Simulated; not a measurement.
The cell is an 18-atom cell of SnSe2O6 (P2_1/c) from a materials database; cell and atoms were relaxed with r2SCAN. It is monoclinic, P2_1/c (No. 14); conventional cell a = 4.808 Å, b = 8.586 Å, c = 7.030 Å, β = 111.3°, 15.02 Å³ an atom. Around Sn lie 6 O at 2.05–2.06 Å; around Se lie 3 O at 1.70–1.72 Å; around O lie 1 Se at 1.70 Å and 1 Sn at 2.06 Å; around O lie 1 Se at 1.71 Å and 1 Sn at 2.05 Å; around O lie 1 Se at 1.72 Å and 1 Sn at 2.05 Å.

```cif
data_structure
_symmetry_space_group_name_H-M 'P2_1/c'
_symmetry_Int_Tables_number 14
_cell_length_a 4.8080
_cell_length_b 8.5865
_cell_length_c 7.0297
_cell_angle_alpha 90.000
_cell_angle_beta 111.286
_cell_angle_gamma 90.000
_cell_volume 270.41
loop_
_atom_site_label
_atom_site_type_symbol
_atom_site_symmetry_multiplicity
_atom_site_Wyckoff_symbol
_atom_site_fract_x
_atom_site_fract_y
_atom_site_fract_z
_atom_site_occupancy
Sn1 Sn 2 b 0.50000 0.50000 0.50000 1
Se1 Se 4 e 0.13778 0.15038 0.31238 1
O1 O 4 e 0.41647 0.06353 0.25719 1
O2 O 4 e 0.77770 0.65725 0.69761 1
O3 O 4 e 0.15078 0.84606 0.91977 1
```

3 runs of a PAW code on this cell differ in the functional (and in the settings that go with it). Levels are in eV from each run's valence top; v1 is the last filled band, c1 the first empty one.

Run A, mean stress -1.3 GPa (compression positive):

| point | v2 | v1 | c1 | c2 |
| --- | --- | --- | --- | --- |
| Γ | -0.40 | 0.00 | 5.44 | 6.11 |
| Z | -0.20 | -0.20 | 5.78 | 5.78 |
| D | -0.22 | -0.22 | 5.84 | 5.84 |
| B | -0.20 | -0.20 | 5.73 | 5.73 |
| A | -0.41 | -0.41 | 5.61 | 5.61 |
| E | -0.44 | -0.44 | 5.69 | 5.69 |

Run B, mean stress -1.4 GPa (compression positive):

| point | v2 | v1 | c1 | c2 |
| --- | --- | --- | --- | --- |
| Γ | -0.41 | 0.00 | 6.20 | 6.88 |
| Z | -0.20 | -0.20 | 6.54 | 6.54 |
| D | -0.22 | -0.22 | 6.60 | 6.60 |
| B | -0.21 | -0.21 | 6.48 | 6.48 |
| A | -0.41 | -0.41 | 6.37 | 6.37 |
| E | -0.45 | -0.45 | 6.45 | 6.45 |

Run C, mean stress 0.0 GPa (compression positive):

| point | v2 | v1 | c1 | c2 |
| --- | --- | --- | --- | --- |
| Γ | -0.36 | 0.00 | 4.49 | 5.09 |
| Z | -0.18 | -0.18 | 4.80 | 4.80 |
| D | -0.15 | -0.15 | 4.86 | 4.86 |
| B | -0.18 | -0.18 | 4.75 | 4.75 |
| A | -0.34 | -0.34 | 4.62 | 4.62 |
| E | -0.36 | -0.36 | 4.70 | 4.70 |

**Question.** Match the runs to r2SCAN, HSE06, PBE0.

**Answer.** A is HSE06, B is PBE0, C is r2SCAN. In order of the gap: r2SCAN 4.00, HSE06 4.95, PBE0 5.70 eV. The stress vanishes for r2SCAN, which relaxed the cell.

Spin-unpolarised throughout; all numbers are computed.

Spin-orbit coupling is left out, which matters wherever the heavy atoms make up the band edges.

The program warns that its thresholds are loose for a hybrid's stress.

The meshes of the hybrids are coarse, so their gaps aren't converged to the digits shown.

Wall-clock times with 18 atoms in the input: r2SCAN single point, 6.4 s; PBE band structure, 11 s; r2SCAN relaxation, 37 s; HSE06 single point, 56 s; PBE relaxation, 60 s; PBE0 single point, 72 s. They ran on one NVIDIA H100 GPU, with 4 threads of AMD EPYC 7R13 (Zen 3). Each time covers all that its run computed. The hosts were shared, and the program was a development build.
